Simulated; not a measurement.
LaGa2 under changes of volume

One of the cells (23.791 Å³/atom); the others are scaled copies at fixed shape and fractional positions:

```
La Ga
1.0
     4.32000    0.00000    0.00000
    -2.16000    3.74123    0.00000
     0.00000    0.00000    4.41600
La Ga
1 2
Direct
  0.00000 0.00000 0.00000
  0.66667 0.33333 0.50000
  0.33333 0.66667 0.50000
```

| Item | Value |
| --- | --- |
| Program | unnamed code |
| Functional | PBE |
| Potentials or basis | built-in PAW |
| Cutoff | 420 eV (not typed: the program's choice for these potentials) |
| k mesh | 7 × 7 × 6 |
| Occupations | fermi-dirac, width 0.05 eV |
| Spin | no spin polarisation |

| volume (Å³/atom) | energy over the lowest point (meV/atom) | pressure (GPa) |
| --- | --- | --- |
| 22.363 | ? | ? |
| 22.839 | 15.69 | 4.2 |
| 23.315 | 5.84 | 2.5 |
| 23.791 | 0.77 | 1.0 |
| 24.266 | 0.00 | -0.4 |
| 24.742 | 3.08 | -1.6 |
| 25.218 | 9.61 | -2.7 |

Q: What does the run at 22.363 Å³/atom give?

A: Energy over the lowest point 30.90 meV/atom; pressure 6.1 GPa.

Worked out: A Birch-Murnaghan fit of order 3 (a polynomial in V^(-2/3)) to the other rows has its minimum at 24.12 Å³/atom with B0 = V·E''(V) = 68 GPa and B' = 4.5 at fixed shape and positions, which overstates the stiffness. It gives 30.89 meV/atom at 22.363 Å³/atom, against the run's 30.90, and -dE/dV = 6.1 GPa, against 6.1.

Energies are extrapolated to zero smearing.

Time and hardware: 7 timed runs behind this (PBE single point; inputs of 3 atoms) took 1.7 to 2.4 s of wall time each (median 1.9 s), on 2 threads of Arm Neoverse V1. Launch command: `dft run input.yaml --threads 2 --pin off --max-ram 5120MiB --backend cpu --events-out ev --progress --plain --runs-dir out`. The hosts were shared, and the program was a development build.
